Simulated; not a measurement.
Vibrational response of GaAs at 8 GPa

Computed with DFT PBE, scalar-relativistic, plane waves, PAW. Cutoff 420 eV, 12×12×6 k-points (Γ-centred), fixed occupations. No spin polarisation. Phonons by linear response, acoustic sum rule imposed.

The cell, relaxed at 8 GPa:
```
CELL_PARAMETERS angstrom
3.90985 0.00000 0.00000
-1.95493 3.38603 0.00000
0.00000 0.00000 6.45649
ATOMIC_POSITIONS crystal
Ga 0.33333 0.66667 0.00035
Ga 0.66667 0.33333 0.50035
As 0.33333 0.66667 0.37365
As 0.66667 0.33333 0.87365
```

Other phases may be more stable at this pressure. The run warned that the force constants aren't converged on this k mesh, so the frequencies and all that is formed from them are rough. The bands were filled as in an insulator; under compression the gap may have closed between mesh points.

Problem. Is this structure stable against zone-centre distortions?

Solution. Yes, at Γ: no optical mode is imaginary. Strains and other wave vectors aren't tested by this run.

Problem. List the optical modes at Γ without the LO field (i marks imaginary ones).

Solution.
```tsv
frequency (THz)	degeneracy	IR intensity of the level ((D/Å)²/amu)
1.37	2	0.00
6.29	1	0.00
7.83	1	0.00
8.33	2	0.00
8.54	1	5.50
8.56	2	9.10
```

This wurtzite form isn't the usual stable structure of the compound at low pressure.

Cost: 1 run of about 6.7 core-minutes, on AMD EPYC 9R45 (Zen 5) (shared hosts).